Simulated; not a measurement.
# MgF₂: stiffness from a series of strains

```xyz
6
Lattice="4.6213 0.0000 0.0000 0.0000 4.6213 0.0000 0.0000 0.0000 3.0159" Properties=species:S:1:pos:R:3 pbc="T T T"
Mg    0.0000    0.0000    0.0000
Mg    2.3106    2.3106    1.5079
F     1.3993    1.3993    0.0000
F     0.9113    3.7100    1.5079
F     3.2220    3.2220    0.0000
F     3.7100    0.9113    1.5079
```

Atom numbers follow the list: Mg1, Mg2, F3, F4, F5, F6.

The cell comes from COD entry 9007534, which wasn't checked; take it as a given geometry.

All numbers below come from DFT, LDA, all-electron LAPW, scalar-relativistic.

Settings: a Γ-centred 5×5×7 k mesh, Fermi–Dirac smearing of 0.02 eV, basis error target 1 meV/atom, no spin polarisation.

The strain is applied along the Cartesian axes of the cell as listed (the other components stay zero). Fractional coordinates are held (clamped ions).

σ is the change of stress from the unstrained cell, whose pressure is -2.96 GPa (positive in compression); in σ tension is positive, so slopes are stress–strain coefficients at that pressure.

Only quantities that a quadratic follows smoothly over the whole series are listed; rougher ones are left out.

```tsv
εzz	σzz (GPa)	σxx (GPa)
-0.0300	-7.05	-2.07
-0.0200	-4.54	-1.33
-0.0100	-2.19	-0.65
0.0000	0.00	0.00
0.0100	2.05	0.60
0.0300	5.74	1.70
```

Q: Fit the series and read off the stiffness at zero strain.

A: Least-squares fits y = p0 + p1 x + p2 x² to the rows give σzz (GPa): p1 = 213, p2 = -730; σxx (GPa): p1 = 62.7, p2 = -200. So C33 = 213 GPa and C13 = 63 GPa, for these axes.

Q: One run, at εzz = 0.0200, is withheld. Predict its row.

A: The fits give 3.97, 1.17; the run gave 3.96, 1.17.

Cost: 7 timed runs behind this (inputs of 6 atoms) took 13 to 29 s of wall time each (median 14 s), on 2 threads of Arm Neoverse V2. Launch command: `dft run input.yaml --threads 2 --pin off --max-ram 8192MiB --backend cpu --events-out ev --progress --plain --runs-dir out`. The hosts were shared, so the times are rough. The program was a development build.
